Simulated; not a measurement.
**Band structure of InAgS2**

```
In Ag S
1.0
     1.87995    1.08539    6.45476
    -1.87995    1.08539    6.45476
     0.00000   -2.17077    6.45476
In Ag S
1 1 2
Cartesian
  0.0000 0.0000 0.0000
  0.0000 0.0000 9.6821
  0.0000 0.0000 14.2327
  0.0000 0.0000 5.1315
```

Atom numbers follow the list: In1, Ag2, S3, S4.

The cell comes from COD entry 7209342, which wasn't checked; take it as a given geometry.

No spin–orbit coupling, which matters for the heavy atoms here.

All numbers below come from DFT, PBE, all-electron LAPW, scalar-relativistic.

The runs use a Γ-centred 8×8×8 k mesh, Fermi–Dirac smearing of 0.02 eV, basis error target 1 meV/atom, no spin polarisation.

Points in fractions of the reciprocal vectors of this cell: Γ (0, 0, 0), T (0.5, 0.5, 0.5), H2 (0.814, 0.186, 0.5), H0 (0.5, -0.186, 0.186), L (0.5, 0, 0), S0 (0.343, -0.343, 0), S2 (0.657, 0, 0.343), F (0.5, 0, 0.5). The path joins them by straight lines in the order Γ–T–H2–H0–L–Γ–S0–S2–F; legs that retrace an earlier one aren't tabulated. Energies are in eV from the top of the valence band.

Metal or insulator at this level of theory?

An insulator or semiconductor: gap 0.57 eV, indirect from the line Γ–S0 (0.343, -0.343, 0) to F (0.5, 0, 0.5).

Tabulate bands 30 to 37, counted from the lowest band of the run, along the path.


```json
{"k (1/Å)": "0.00", "point": "Γ", "band 30": "-1.43", "band 31": "-1.43", "band 32": "-1.33", "band 33": "-0.51", "band 34": "-0.51", "band 35": "0.72", "band 36": "3.09", "band 37": "5.17"}
{"k (1/Å)": "0.12", "point": "", "band 30": "-1.63", "band 31": "-1.39", "band 32": "-1.39", "band 33": "-0.55", "band 34": "-0.55", "band 35": "1.04", "band 36": "3.13", "band 37": "5.24"}
{"k (1/Å)": "0.24", "point": "", "band 30": "-2.19", "band 31": "-1.30", "band 32": "-1.30", "band 33": "-0.66", "band 34": "-0.66", "band 35": "1.68", "band 36": "3.23", "band 37": "5.04"}
{"k (1/Å)": "0.37", "point": "", "band 30": "-2.57", "band 31": "-1.17", "band 32": "-1.17", "band 33": "-0.81", "band 34": "-0.81", "band 35": "2.30", "band 36": "3.30", "band 37": "4.71"}
{"k (1/Å)": "0.49", "point": "T", "band 30": "-2.67", "band 31": "-1.05", "band 32": "-1.05", "band 33": "-0.93", "band 34": "-0.93", "band 35": "2.62", "band 36": "3.28", "band 37": "4.54"}
{"k (1/Å)": "0.75", "point": "", "band 30": "-2.85", "band 31": "-2.11", "band 32": "-1.72", "band 33": "-0.85", "band 34": "-0.71", "band 35": "3.39", "band 36": "3.62", "band 37": "4.68"}
{"k (1/Å)": "1.01", "point": "", "band 30": "-2.75", "band 31": "-2.20", "band 32": "-1.66", "band 33": "-1.28", "band 34": "-1.08", "band 35": "2.94", "band 36": "3.08", "band 37": "5.69"}
{"k (1/Å)": "1.28", "point": "", "band 30": "-2.55", "band 31": "-2.07", "band 32": "-1.75", "band 33": "-1.47", "band 34": "-1.17", "band 35": "2.34", "band 36": "2.76", "band 37": "5.67"}
{"k (1/Å)": "1.54", "point": "H2", "band 30": "-2.81", "band 31": "-2.54", "band 32": "-2.21", "band 33": "-1.08", "band 34": "-1.04", "band 35": "2.97", "band 36": "3.01", "band 37": "5.80"}
{"k (1/Å)": "1.62", "point": "", "band 30": "-2.87", "band 31": "-2.50", "band 32": "-2.24", "band 33": "-1.10", "band 34": "-1.03", "band 35": "2.80", "band 36": "3.40", "band 37": "5.52"}
{"k (1/Å)": "1.71", "point": "", "band 30": "-2.91", "band 31": "-2.47", "band 32": "-2.25", "band 33": "-1.11", "band 34": "-1.02", "band 35": "2.74", "band 36": "3.61", "band 37": "5.30"}
{"k (1/Å)": "1.79", "point": "", "band 30": "-2.87", "band 31": "-2.50", "band 32": "-2.24", "band 33": "-1.10", "band 34": "-1.03", "band 35": "2.80", "band 36": "3.40", "band 37": "5.52"}
{"k (1/Å)": "1.88", "point": "H0", "band 30": "-2.81", "band 31": "-2.54", "band 32": "-2.21", "band 33": "-1.08", "band 34": "-1.04", "band 35": "2.97", "band 36": "3.01", "band 37": "5.80"}
{"k (1/Å)": "2.04", "point": "", "band 30": "-2.84", "band 31": "-2.54", "band 32": "-2.31", "band 33": "-1.13", "band 34": "-1.09", "band 35": "3.30", "band 36": "3.61", "band 37": "5.38"}
{"k (1/Å)": "2.19", "point": "", "band 30": "-2.70", "band 31": "-2.37", "band 32": "-2.32", "band 33": "-1.34", "band 34": "-1.14", "band 35": "2.98", "band 36": "3.73", "band 37": "5.11"}
{"k (1/Å)": "2.35", "point": "", "band 30": "-2.48", "band 31": "-2.34", "band 32": "-1.83", "band 33": "-1.62", "band 34": "-1.18", "band 35": "2.11", "band 36": "3.22", "band 37": "5.40"}
{"k (1/Å)": "2.50", "point": "L", "band 30": "-2.34", "band 31": "-2.04", "band 32": "-1.99", "band 33": "-1.52", "band 34": "-1.20", "band 35": "1.67", "band 36": "2.88", "band 37": "5.55"}
{"k (1/Å)": "2.74", "point": "", "band 30": "-2.73", "band 31": "-2.39", "band 32": "-1.93", "band 33": "-1.09", "band 34": "-0.97", "band 35": "1.99", "band 36": "3.27", "band 37": "5.48"}
{"k (1/Å)": "2.99", "point": "", "band 30": "-2.91", "band 31": "-2.40", "band 32": "-1.75", "band 33": "-0.86", "band 34": "-0.78", "band 35": "2.63", "band 36": "3.27", "band 37": "5.47"}
{"k (1/Å)": "3.23", "point": "", "band 30": "-2.31", "band 31": "-1.75", "band 32": "-1.53", "band 33": "-0.80", "band 34": "-0.63", "band 35": "1.80", "band 36": "3.57", "band 37": "4.24"}
{"k (1/Å)": "3.48", "point": "Γ", "band 30": "-1.43", "band 31": "-1.43", "band 32": "-1.33", "band 33": "-0.51", "band 34": "-0.51", "band 35": "0.72", "band 36": "3.09", "band 37": "5.17"}
{"k (1/Å)": "3.76", "point": "", "band 30": "-2.44", "band 31": "-2.14", "band 32": "-1.23", "band 33": "-0.91", "band 34": "-0.72", "band 35": "2.04", "band 36": "3.72", "band 37": "4.03"}
{"k (1/Å)": "4.05", "point": "", "band 30": "-2.94", "band 31": "-2.72", "band 32": "-1.84", "band 33": "-1.69", "band 34": "-0.15", "band 35": "3.03", "band 36": "3.80", "band 37": "5.18"}
{"k (1/Å)": "4.34", "point": "", "band 30": "-2.85", "band 31": "-2.63", "band 32": "-2.26", "band 33": "-2.02", "band 34": "-0.13", "band 35": "3.12", "band 36": "4.41", "band 37": "5.15"}
{"k (1/Å)": "4.62", "point": "S0", "band 30": "-2.91", "band 31": "-2.47", "band 32": "-2.25", "band 33": "-1.11", "band 34": "-1.02", "band 35": "2.74", "band 36": "3.61", "band 37": "5.30"}
{"k (1/Å)": "4.71", "point": "", "band 30": "-2.90", "band 31": "-2.51", "band 32": "-2.26", "band 33": "-1.12", "band 34": "-1.01", "band 35": "2.88", "band 36": "3.45", "band 37": "5.51"}
{"k (1/Å)": "4.79", "point": "", "band 30": "-2.89", "band 31": "-2.55", "band 32": "-2.25", "band 33": "-1.08", "band 34": "-1.05", "band 35": "3.11", "band 36": "3.18", "band 37": "5.78"}
{"k (1/Å)": "4.87", "point": "", "band 30": "-2.90", "band 31": "-2.51", "band 32": "-2.26", "band 33": "-1.12", "band 34": "-1.01", "band 35": "2.88", "band 36": "3.45", "band 37": "5.51"}
{"k (1/Å)": "4.95", "point": "S2", "band 30": "-2.91", "band 31": "-2.47", "band 32": "-2.25", "band 33": "-1.11", "band 34": "-1.02", "band 35": "2.74", "band 36": "3.61", "band 37": "5.30"}
{"k (1/Å)": "5.08", "point": "", "band 30": "-2.78", "band 31": "-2.45", "band 32": "-1.81", "band 33": "-1.53", "band 34": "-0.62", "band 35": "2.02", "band 36": "3.99", "band 37": "4.66"}
{"k (1/Å)": "5.22", "point": "", "band 30": "-2.72", "band 31": "-2.47", "band 32": "-2.02", "band 33": "-1.16", "band 34": "-0.26", "band 35": "1.29", "band 36": "4.04", "band 37": "4.51"}
{"k (1/Å)": "5.35", "point": "", "band 30": "-2.69", "band 31": "-2.57", "band 32": "-2.44", "band 33": "-0.53", "band 34": "-0.11", "band 35": "0.74", "band 36": "3.45", "band 37": "4.93"}
{"k (1/Å)": "5.48", "point": "F", "band 30": "-2.70", "band 31": "-2.69", "band 32": "-2.63", "band 33": "-0.24", "band 34": "-0.14", "band 35": "0.57", "band 36": "3.17", "band 37": "5.00"}
```

Timing: the run behind this (4 atoms in its input) took 74 s (wall time) on one thread (processor not recorded). The program was a development build.
